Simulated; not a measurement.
InBi:

```xyz
4
Lattice="4.9589 0.0000 0.0000 0.0000 4.9589 0.0000 0.0000 0.0000 4.8396" Properties=species:S:1:pos:R:3 pbc="T T T"
Bi    2.4794    0.0000    2.9434
Bi    0.0000    2.4794    1.8962
In    2.4794    2.4794    0.0000
In    0.0000    0.0000    0.0000
```

Base run:

```yaml
Program: an electronic-structure code
Functional: r2SCAN
Potentials_or_basis: built-in PAW
Cutoff: 500 eV
Density_cutoff: 2000 eV
k_mesh: 6 × 6 × 6
Occupations: fermi-dirac, width 0.05 eV
Spin: no spin polarisation
```

Its results: band gap on the k mesh none (metal or under the smearing width); pressure 0.8 GPa; largest force 0.253 eV/Å.

Question: The run is repeated on the same cell with these changes: functional from r2SCAN to LDA; cutoff from 500 eV to 420 eV; density cutoff from 2000 eV to 1680 eV. What comes out?

Answer: Band gap on the k mesh none (metal or under the smearing width); pressure -2.3 GPa; largest force 0.107 eV/Å.

Caveats: spin-orbit coupling is left out, which moves the levels of the heavy elements; the PAW data sets come from PBE, with cores solved anew for the run's functional, which leaves a small shift of forces and pressure.

Not every run made on this cell is shown here.

Wall times with 4 atoms in the input: LDA band structure, 3.3 s; r2SCAN band structure, 7.3 s. They ran on 2 threads of AMD EPYC 9R45 (Zen 5). The times give a sense of scale, and aren't a controlled comparison. The hosts were shared, so the times are rough. The program was a development build.
